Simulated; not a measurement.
LuSb:

```xyz
2
Lattice="0.0000 3.0393 3.0393 3.0393 0.0000 3.0393 3.0393 3.0393 0.0000" Properties=species:S:1:pos:R:3 pbc="T T T"
Lu    0.0000    0.0000    0.0000
Sb    3.0393    3.0393    3.0393
```

The cell is a database's computed one.

Base run:

| Item | Value |
| --- | --- |
| Program | unnamed code |
| Functional | RPBE |
| Potentials or basis | built-in PAW |
| Cutoff | 420 eV (not typed: the program's choice for these potentials) |
| k mesh | 8 × 8 × 8 |
| Occupations | fermi-dirac, width 0.05 eV |
| Spin | no spin polarisation |

Its results: band gap on the k mesh none (metal or under the smearing width); pressure 2.4 GPa.

Task: After a change of settings the same cell gave: band gap on the k mesh none (metal or under the smearing width); pressure 1.9 GPa. Which change was it?
A. functional from RPBE to revPBE
B. functional from RPBE to PBEsol
C. functional from RPBE to r2SCAN; cutoff from 420 eV (not typed: the program's choice for these potentials) to 500 eV (not typed: the program's choice for these potentials)
D. functional from RPBE to BLYP

Result: A.

Caveats: spin-orbit coupling is left out, which moves the levels of the heavy elements; the PAW data sets come from PBE, with cores solved anew for the run's functional, which leaves a small shift of forces and pressure.

Runs at the PBE level aren't shown here.

Wall-clock times with 2 atoms in the input: RPBE band structure, 2.2 s; revPBE band structure, 2.3 s; PBEsol band structure, 2.4 s; BLYP band structure, 2.6 s; r2SCAN band structure, 6.2 s. They ran on 2 threads of Intel Xeon Platinum 8488C (Sapphire Rapids). Each time covers all that its run computed. The hosts were shared, and the program was a development build.
